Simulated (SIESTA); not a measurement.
Runs of SIESTA 5.4.2 on ZrO2. It takes space group P2_1/c (No. 14, monoclinic). Conventional cell: a = 5.149 Å, b = 5.202 Å, c = 5.323 Å, α = 90.00°, β = 99.16°, γ = 90.00°. Zr (site symmetry 1) has 7 O at 2.05 to 2.27 Å as nearest neighbours. O (site symmetry 1) has 3 Zr at 2.05 to 2.16 Å as nearest neighbours. O (site symmetry 1) has 4 Zr at 2.15 to 2.27 Å as nearest neighbours. 

```tsv
level	potentials or basis	gap on the mesh (eV)	pressure (GPa)	largest force (eV/Å)
WC	PseudoDojo 0.4 standard (PBEsol files), DZP (energy shift 0.003 Ry; two zetas on semicore shells)	3.40	4.0	0.33
BLYP	PseudoDojo 0.4 standard (PBE files), DZP (energy shift 0.003 Ry; two zetas on semicore shells)	3.51	(b)	0.37
PW91	PseudoDojo 0.4 standard (PBE files), DZP (energy shift 0.003 Ry; two zetas on semicore shells)	3.46	10.0	0.34
PBEsol	PseudoDojo 0.4 standard (PBEsol files), DZP (energy shift 0.003 Ry; two zetas on semicore shells)	3.40	(a)	0.33
PBE	PseudoDojo 0.4 standard (PBE files), DZP (energy shift 0.003 Ry; two zetas on semicore shells)	3.46	10.5	0.35
revPBE	PseudoDojo 0.4 standard (PBE files), DZP (energy shift 0.003 Ry; two zetas on semicore shells)	3.50	13.0	0.35
AM05	PseudoDojo 0.4 standard (PBEsol files), DZP (energy shift 0.003 Ry; two zetas on semicore shells)	3.41	4.0	0.32
LDA	PseudoDojo 0.4 standard (LDA files), DZP (energy shift 0.003 Ry; two zetas on semicore shells)	(c)	(d)	0.29
```

Alike in all rows: task single point; no spin polarisation; cell as given; k mesh 4 × 4 × 4; smearing fermi-dirac 0.05 eV; grid cutoff 800 Ry; energy shift 0.003 Ry.

Problem. Fill in the values left out.

Solution. (a) 3.6; (b) 17.6; (c) 3.37; (d) -1.3.

Caveats: the basis of atomic orbitals isn't converged, which shifts pressures, moduli and gaps; the potentials were made for another functional, which shifts forces and pressure (some runs).

A k mesh can miss the band edges, and the runs leave out spin-orbit coupling on Zr.

Run times: 8 timed runs behind this (inputs of 12 atoms) needed 2.8 to 3.5 min of wall time each (median 3.1 min), on one thread of Intel Xeon 6975P-C (Granite Rapids). Among them: WC single point, 2.8 min; LDA single point, 2.9 min; AM05 single point, 3 min; BLYP single point, 3.2 min; PW91 single point, 3.5 min; PBE single point, 3.5 min. This isn't a like-for-like benchmark. The hosts were shared with other jobs, which can slow a run.
